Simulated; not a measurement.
Collinear states of CoO

Theory: DFT PBEsol, scalar-relativistic, plane waves, PAW.

```xyz
4
Lattice="1.6022 0.9250 5.1329 -1.6022 0.9250 5.1329 0.0000 -1.8501 5.1329" Properties=species:S:1:pos:R:3 pbc="T T T"
Co    0.0000    0.0000   15.3909
Co    0.0000    0.0000    7.6916
O     0.0000    0.0000    5.7822
O     0.0000    0.0000   13.4821
```

```
plane-wave cutoff                               : 420 eV
Γ-centred k-mesh                                : 18×18×18
occupation rule                                 : Gaussian smearing, 0.1 eV
list of starting moments (μB, in atom order)    : 3 3 0 0
check for lower electronic states after the SCF : off
```

All runs keep this geometry, which isn't relaxed for the lowest state (largest force there 0.109 eV/Å, pressure -9.8 GPa; forces reach 0.58 eV/Å in another state) and needn't be a stable compound; relaxing each order would shift the differences by some 97 meV/atom, going by the pressures and a bulk modulus of about 150 GPa. Signs run over the atoms with starting moments. The large starts are 4.5 4.5 0 0 μB. The small starts are 0.5 0.5 0 0 μB. No Hubbard U is used, and semilocal functionals often make open-shell oxides metallic. Site moments are spin moments in atom-centred spheres that scale with the neighbour distance. The states are those that the runs reached from these starts; a lower one can exist.

Q: Starts tried: no spin; ferromagnetic; large parallel starting moments; antiferromagnetic in the cell, signs +-; small parallel starting moments. Which state comes out lowest, and what are the moments?

A: The lowest state is antiferromagnetic, reached from the start “antiferromagnetic in the cell, signs +-”, with site moments (μB) Co +2.02, Co -2.02, O +0.15, O -0.15.

```tsv
start	ends	energy above lowest (meV/atom)	site moments (μB)	gap on mesh (eV)	P (GPa)
no spin	non-magnetic	195	none over 0.05	metal	-21.7
ferromagnetic	ferromagnetic	33.4	Co +2.22 (×2), O +0.32 (×2)	metal	-7.9
large parallel starting moments	ferromagnetic	33.4	Co +2.22 (×2), O +0.32 (×2)	metal	-7.9
antiferromagnetic in the cell, signs +-	antiferromagnetic	0.00	Co +2.02, Co -2.02, O +0.15, O -0.15	metal	-9.8
small parallel starting moments	ferromagnetic	108	Co +2.01, Co +0.19, O +0.18, O +0.08	metal	-16.0
```

Cost: 5 runs of about 23 core-minutes in all, on Intel Xeon Processor @ 2.70GHz (shared hosts).